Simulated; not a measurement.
# Al2O3: Electric field gradients

The cell is a computed structure from the Materials Project (it need not be an observed phase), taken as it stands.

Space group P2_1/c (No. 14); a = 3.1570, b = 12.0167, c = 5.2025 Å, β = 105.55°.

```csv
site,Wyckoff,site symmetry,x,y,z
Al1,4e,1,0.5802,0.8342,0.1581
Al2,4e,1,0.8189,0.5668,0.1781
O9,4e,1,0.0183,0.8738,0.0061
O10,4e,1,0.5964,0.6944,0.0057
O11,4e,1,0.6731,0.9921,0.3099
```

One atom of each set is listed.

Method: Kohn–Sham DFT, r2SCAN, plane waves and PAW, scalar-relativistic, 500 eV cutoff, Γ-centred 8×2×5 k-points, Fermi–Dirac smearing 0.02 eV.

V_zz is the principal component of the electric field gradient with the largest magnitude, η = (V_xx − V_yy)/V_zz and C_Q = eQV_zz/h. ν_Q = 3|C_Q|/[2I(2I − 1)].

²⁷Al: I = 5/2, Q = 146.6 mb; ¹⁷O: I = 5/2, Q = -25.58 mb. Q values from Pyykkö, Mol. Phys. 116, 1328 (2018).

Q: Which values are expected at the nuclei?

A: 

```
site  atoms                               first shell  C_Q (MHz)     η  ν_Q (MHz)
 Al1      4                        5 O at 1.80–2.05 Å      -6.38  0.11      0.956
 Al2      4                        5 O at 1.80–1.98 Å       5.79  0.58      0.869
  O9      4  3 Al at 1.80–1.83 Å; also 1 Al at 2.81 Å       4.60  0.18      0.690
 O10      4                       3 Al at 1.82–1.86 Å       2.84  0.32      0.425
 O11      4  4 Al at 1.81–2.05 Å; also 1 Al at 3.14 Å       2.08  0.17      0.312
```

At O9 V_zz stands upright on the plane through its three neighbours (within 7°).

With these PAW files V_zz is typically within 2 to 3 % of all-electron values, but misses above 10 % occur on Al.

Run time: a run of the calculation behind this (20 atoms in its input) took 92 s of wall time on one thread of Arm Neoverse V2. Launch command: `dft run input.yaml --threads 1 --pin off --max-ram 2560MiB --backend cpu --events-out ev --progress --plain --runs-dir out`. The host was shared, so the time is rough. The program was a development build.
